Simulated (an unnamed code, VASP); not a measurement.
# TaSi2, level by level in two programs

```
Ta Si
1.0
     4.78390    0.00000    0.00000
    -2.39195    4.14298    0.00000
     0.00000    0.00000    6.57000
Ta Si
3 6
Cartesian
  -1.1960 2.0715 2.1900
  1.1960 2.0715 4.3800
  2.3920 0.0000 0.0000
  1.1407 0.6586 2.1900
  -1.2512 3.4844 4.3800
  2.3920 2.8258 0.0000
  1.2512 3.4844 2.1900
  3.6432 0.6586 4.3800
  0.0000 1.3172 0.0000
```

Single points on this cell with VASP 6.6.1 and the unnamed code. Each row is one pair of runs. Alike in all rows: spin: off; k mesh: 5 × 5 × 3; smearing: fermi-dirac, width 0.05 eV; VASP's potentials, cutoff: VASP PAW PBE potentials, release 64 (Ta_pv, Si), 520 eV; the unnamed code's potentials, cutoff: unnamed-code PAW, 420 eV.

```csv
level,"gap on the k mesh at the Fermi level (eV), VASP","gap on the k mesh at the Fermi level (eV), the unnamed code","pressure (GPa), VASP","pressure (GPa), the unnamed code","largest component of the traceless stress (GPa), VASP","largest component of the traceless stress (GPa), the unnamed code"
PBEsol,none,none,-1.9,-2.2,0.53,0.60
PBEsol+U (Ta d U = 2 eV),none,?,0.8,?,0.62,?
PBEsol+U (Ta d U = 3 eV),none,none,2.3,-1.3,0.67,1.18
PBEsol+U (Ta d U = 4 eV),none,none,3.7,-1.0,0.72,1.35
PBEsol+U (Ta d U = 5 eV),none,none,5.2,-0.6,0.77,1.49
PBEsol+U (Ta d U = 6 eV),none,none,6.8,-0.2,0.82,1.61
PBEsol+U (Ta d U = 8 eV),none,none,10.1,0.8,0.91,1.94
```

Problem. Fill in what the unnamed code gave in row 2.

Solution. gap on the k mesh at the Fermi level (eV): none; pressure (GPa): -1.6; largest component of the traceless stress (GPa): 0.99.

A gap of «none» marks a metal or a gap that the smearing closes.

Caveats: U without spin polarisation on a metal has little footing (some rows); the U is typed as a test and isn't derived for this compound (some rows); the PAW data sets were made with another functional, which shifts forces and pressure a little (VASP); the PAW data sets come from PBE, with cores solved anew for the run's functional, which leaves a small shift of forces and pressure (unnamed code).

Wall times: PBEsol single point in the unnamed code, 1.3 s on 4 threads; PBEsol+U single point in the unnamed code (6 runs), 2 to 2.6 s each on 4 threads. They ran on Arm Neoverse V2 or Intel Xeon Platinum 8488C (Sapphire Rapids). The hosts were shared, so the times are rough. The unnamed code was a development build.
